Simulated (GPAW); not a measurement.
The system is CsI.

```xyz
2
Lattice="4.5667 0.0000 0.0000 0.0000 4.5667 0.0000 0.0000 0.0000 4.5667" Properties=species:S:1:pos:R:3 pbc="T T T"
Cs    0.0000    0.0000    0.0000
I     2.2833    2.2833    2.2833
```

```yaml
Program: GPAW 26.7.0
Task: relaxation of cell and atoms
Functional: BLYP
Potentials_or_basis: PAW data sets generated in the run's folder for this functional
Cutoff: 600 eV
Basis: pw
k_mesh: 6 × 6 × 6
Occupations: fermi-dirac, width 0.05 eV
Spin: no spin polarisation
```

At the start: pressure 2.0 GPa; volume 47.62 Å³/atom.

Where does the relaxation end?

Over 4 steps the energy falls by 45.0 meV/atom and the volume is 55.80 Å³/atom (+17.2 %); space group Pm-3m (No. 221, to 0.05 Å).

Step by step:
```tsv
step	energy change (eV)	largest force (eV/Å)	pressure (GPa)	volume (Å³)
1	0.0000	0.0000	1.99	95.24
2	-0.0143	0.0000	1.77	96.45
3	-0.0871	0.0000	0.27	108.81
4	-0.0899	0.0000	0.05	111.59
```

Final structure:
```yaml
crystal:
  lattice:
    - [4.81444, 0.00000, 0.00000]
    - [0.00000, 4.81444, 0.00000]
    - [0.00000, 0.00000, 4.81444]
  atoms:
    - { symbol: Cs, position: [0.00000, 0.00000, 0.00000] }
    - { symbol: I, position: [0.50000, 0.50000, 0.50000] }
```

Caveat: the real-space grid changes only in steps as the cell moves; the volume moved by over 15 % at a fixed basis, so the end points are rough; the volume moved by +17 % from the deposited cell, more than functionals usually miss.

The BLYP cell relaxation behind this (2 atoms in its input) took 70 s of wall time on one thread of Arm Neoverse V1. The host was shared with other jobs.
